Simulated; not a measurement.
BaCrF6, several self-consistent solutions

```
CELL_PARAMETERS angstrom
3.66400 2.11541 2.37900
-3.66400 2.11541 2.37900
0.00000 -8.46165 4.75800
ATOMIC_POSITIONS crystal
Ba 0.50000 0.50000 0.25000
Cr 0.00000 0.00000 0.00000
F 0.26000 0.89700 0.13000
F 0.26000 0.26000 0.44850
F 0.89700 0.26000 0.13000
F 0.74000 0.10300 0.37000
F 0.10300 0.74000 0.37000
F 0.74000 0.74000 0.05150
Ba 0.50000 0.50000 0.75000
Cr 0.00000 0.00000 0.50000
F 0.26000 0.89700 0.63000
F 0.26000 0.26000 0.94850
F 0.89700 0.26000 0.63000
F 0.74000 0.10300 0.87000
F 0.10300 0.74000 0.87000
F 0.74000 0.74000 0.55150
```

Computed with plane-wave PAW DFT: r2SCAN, 500 eV cutoff, 5×5×3 Γ-centred mesh, fermi-dirac occupations of width 0.050 eV. The atoms are fixed and numbered as listed; spin is collinear, without spin-orbit coupling.

The cycle has several fixed points for this cell. Moments (μB):

```json
{"state": "A", "Cr2": "1.61", "Cr10": "-1.61", "other atoms together": "0.00", "size of the net moment a cell": "0.00"}
{"state": "B", "Cr2": "0.00", "Cr10": "0.00", "other atoms together": "0.00", "size of the net moment a cell": "0.00"}
{"state": "C", "Cr2": "1.62", "Cr10": "1.62", "other atoms together": "0.12", "size of the net moment a cell": "4.00"}
```

Site moments are taken in small spheres that don't touch (radius about 0.4 of the atom's shortest bond), so those of the magnetic atoms read low, and they needn't add up to the net moment. State B was run without spin polarisation.

Q: Which state has the lowest energy at zero smearing, and how far up are the others?

A: State A (antiparallel, compensated) comes first by a margin too small to trust; C (parallel moments) is level with it, B (without moments) lies 207 meV above it, all counted an atom of the cell. The two lowest differ by only 0.2 meV for each atom with a column above, which mesh or functional could overturn.

Q: Which states have a gap on the mesh, and what pressure does each exert on this cell?

A: A: gap 0.67 eV, 0.2 GPa; B: no gap, -0.5 GPa; C: gap 0.53 eV, 0.2 GPa (positive in compression).

Q: How much does the cell gain by forming moments?

A: 207 meV an atom of the cell, or 1658 meV for each Cr atom, against state B, which has none. A run without spin would miss this and give wrong energies and forces. That state isn't the paramagnet, which keeps its moments, so this is no ordering energy.

The cell is that of a Crystallography Open Database entry, unchanged but doubled along one cell vector so that moments can oppose.

Caveats: only orders that fit this cell and collinear spins were tried, so the true order may need a larger cell or canted moments; atoms and cell are not relaxed, and each state would relax in its own way; semilocal functionals without U often misplace the states of 3d oxides, halides and chalcogenides; the k mesh is coarse, so differences of a few meV are uncertain where a state is a metal; one start a pattern, so a lower state of the same pattern may exist; the atoms stand off equilibrium, with forces up to 0.8 eV/Å.
